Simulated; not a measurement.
ZrN: zone-centre modes at 15 GPa

The calculation used an electronic-structure code, DFT PBEsol, scalar-relativistic, plane waves, PAW. Plane waves to 420 eV; Γ-centred k mesh 18×18×8; Fermi-Dirac smearing of 0.15 eV. No spin polarisation. Phonons by linear response, acoustic sum rule imposed.

The cell, relaxed at 15 GPa:
```xyz
4
Lattice="3.1075 0.0000 0.0000 -1.5537 2.6911 0.0000 0.0000 0.0000 5.3584" Properties=species:S:1:pos:R:3 pbc="T T T"
Zr    1.5537    0.8970    4.0188
Zr    0.0000    1.7941    1.3396
N     0.0000    0.0000    0.0000
N     0.0000    0.0000    2.6792
```

In a metal, frequencies and elastic constants depend on the k mesh and the smearing, soft modes and shear constants most. Other phases may be more stable at this pressure.

Optical modes at Γ; i marks an imaginary frequency:
```csv
frequency (cm⁻¹),degeneracy
205,2
262,1
506,2
522,2
523,1
692,1
```

All 9 optical modes at Γ are real: no displacement of atoms at fixed cell lowers the energy to second order. Strains and modes at other wave vectors aren't tested by this run.

This form isn't the usual stable structure of the compound at low pressure.

Cost: 1 run of about 1.5 core-minutes, on AMD EPYC 9R45 (Zen 5) (shared hosts).